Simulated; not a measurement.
**SrNiSi: strain energy, fitted**

SrNiSi, P-6m2, a = 3.999 Å, c = 4.722 Å. The structure is a Materials Project entry; whether it is the stable form wasn't checked. The program: PBE, PAW, 420 eV, Γ-centred 12×12×10 mesh on 3 atoms, Gaussian smearing 0.10 eV; no spin polarisation. Series: equal strain along all axes, cell held, atoms fixed by symmetry; x is the strain in per cent. y is the free energy over the unstrained cell, V0 = 21.800 Å³/atom.

| x (%) | y (meV/atom) |
| --- | --- |
| -3.0 | ? |
| -2.0 | 17.64 |
| -1.0 | 4.28 |
| 0.0 | 0.00 |
| 1.0 | 3.98 |
| 2.0 | 15.44 |
| 3.0 | 33.69 |

Task: Fit y = c2 x² + c3 x³ to the other rows, turn c2 into a modulus, and predict the missing energy.

Result: Least squares on the rows shown. y = 4.1405 x² − 0.13318 x³. In eV per unit strain² c2 is 41.41; the stiffness is B for this strain (E = 9/2 B V0 ε², shape held): 2 × 41.41 × 160.2 / (9 × 21.800) = 68 GPa. At x = -3.0 the fit asked for gives 40.86 meV/atom. The run gave 41.00 meV/atom, so the fit is 0.14 meV/atom too low, a small miss on the scale of the series.

Spin polarisation was left out, and a magnetic state may lie lower.

Timing: 7 of the runs behind this (PBE single point; inputs of 3 atoms) took 24 to 31 s of wall time each (median 25 s), on one thread (processor not recorded). The program was a development build.
